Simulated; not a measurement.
## How far is PAW off for GeAs?

```yaml
crystal:
  lattice:
    - [-1.85750, 1.85750, 2.91600]
    - [1.85750, -1.85750, 2.91600]
    - [1.85750, 1.85750, -2.91600]
  atoms:
    - { symbol: Ge, position: [0.00000, 0.00000, 0.00000] }
    - { symbol: As, position: [0.41400, 0.41400, 0.00000] }
```

Atoms are numbered in the order listed.

The geometry is COD entry 1528444, unchecked; take it as a test cell.

All numbers are computed: DFT, PBE, PAW with the program's default frozen-core files, scalar-relativistic; DFT, PBE, all-electron PAW with datasets made for the crystal, scalar-relativistic; DFT, PBE, all-electron LAPW, scalar-relativistic.

For PAW: a Γ-centred 14×14×14 k mesh, Fermi–Dirac smearing of 0.05 eV, cutoff 420 eV, no spin polarisation. The crystal-made all-electron datasets (AE datasets) take a cutoff of 180 eV at this cell. LAPW targets a basis error of 0.5 meV/atom. The runs share mesh, smearing and spin set-up. Plane-wave (PAW) pressures include the program's estimate of the Pulay term.

Stress and pressure are positive in compression.

Levels count from the Fermi level.

```csv
quantity,PAW,AE datasets,LAPW
pressure (GPa),3.59,3.60,3.61
stress xx (GPa),1.15,1.16,1.17
stress zz (GPa),8.49,8.48,8.48
"force on Ge1, z (eV/Å)",-0.698,-0.697,-0.696
"force on As2, z (eV/Å)",0.698,0.697,0.696
highest filled level at N (eV),-0.256,-0.256,-0.256
lowest empty level at N (eV),0.678,0.680,0.680
highest filled level at M (eV),-3.050,-3.049,-3.049
lowest empty level at M (eV),3.226,3.224,3.224
highest filled level at S (eV),-0.360,-0.361,-0.360
lowest empty level at S (eV),4.745,4.745,4.745
```

PAW's pressure differs from the LAPW value by about 0.01 GPa or less.

Timing: 3 timed runs behind this (inputs of 2 atoms) needed 29 s to 2.6 min of wall time each, on one thread of Arm Neoverse V1. Launch command: `dft run input.yaml --threads 1 --pin off --max-ram 2048MiB --backend cpu --events-out ev --progress --plain --runs-dir out`. The hosts were shared, and the program was a development build.
